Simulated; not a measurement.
The system is EuMg2Sb2.

```
Eu Sb Mg
1.0
     4.69500    0.00000    0.00000
    -2.34750    4.06599    0.00000
     0.00000    0.00000    7.72400
Eu Sb Mg
1 2 2
Direct
  0.00000 0.00000 0.00000
  0.33333 0.66667 0.25290
  0.66667 0.33333 0.74710
  0.66667 0.33333 0.36920
  0.33333 0.66667 0.63080
```

Base run:

```yaml
Program: an electronic-structure code
Functional: r2SCAN
Potentials_or_basis: built-in PAW
Cutoff: 500 eV
Density_cutoff: 2000 eV
k_mesh: 7 × 7 × 4
Occupations: fermi-dirac, width 0.05 eV
Spin: collinear spin, ferromagnetic start
Starting_moments: "[7.0, 0.0, 0.0, 0.0, 0.0] μB"
```

Its results: band gap on the k mesh 0.13 eV, indirect (least direct gap 0.34 eV); pressure 0.1 GPa; net moment 7.00 μB per cell; site moments Eu +6.92; Sb -0.03; Mg -0.01 μB; largest force 0.033 eV/Å.

The run is repeated on the same cell with these changes: functional from r2SCAN to LDA; cutoff from 500 eV to 420 eV; density cutoff from 2000 eV to 1680 eV. What comes out?

Band gap on the k mesh none (metal or under the smearing width); pressure -2.8 GPa; net moment 7.00 μB per cell; site moments Eu +6.85; Sb -0.02; Mg -0.00 μB; largest force 0.150 eV/Å.

r2SCAN gives the wider gap, since meta-GGAs in the generalised Kohn-Sham scheme recover part of the derivative discontinuity.

Caveats: spin-orbit coupling is left out, which moves the levels of the heavy elements; a cell with one magnetic atom can't hold antiferromagnetic order, which such compounds often take; without U or exact exchange the f levels are misplaced, which can close gaps and shift moments and volumes; the PAW data sets come from PBE, with cores solved anew for the run's functional, which leaves a small shift of forces and pressure; the magnetic or orbital state may not be the lowest (some runs); the k mesh misses the band edges, so the gap on the mesh is wider than the one along the path (some runs).

Not every run made on this cell is shown here.

Wall time of the runs with 5 atoms in the input: LDA band structure, 49 s; r2SCAN band structure, 96 s. They ran on 2 threads of Arm Neoverse V2. Launch command: `dft run input.yaml --threads 2 --pin off --max-ram 5632MiB --backend cpu --events-out ev --progress --plain --runs-dir out`. The times give a sense of scale, and aren't a controlled comparison. The hosts were shared with other jobs. The program was a development build.
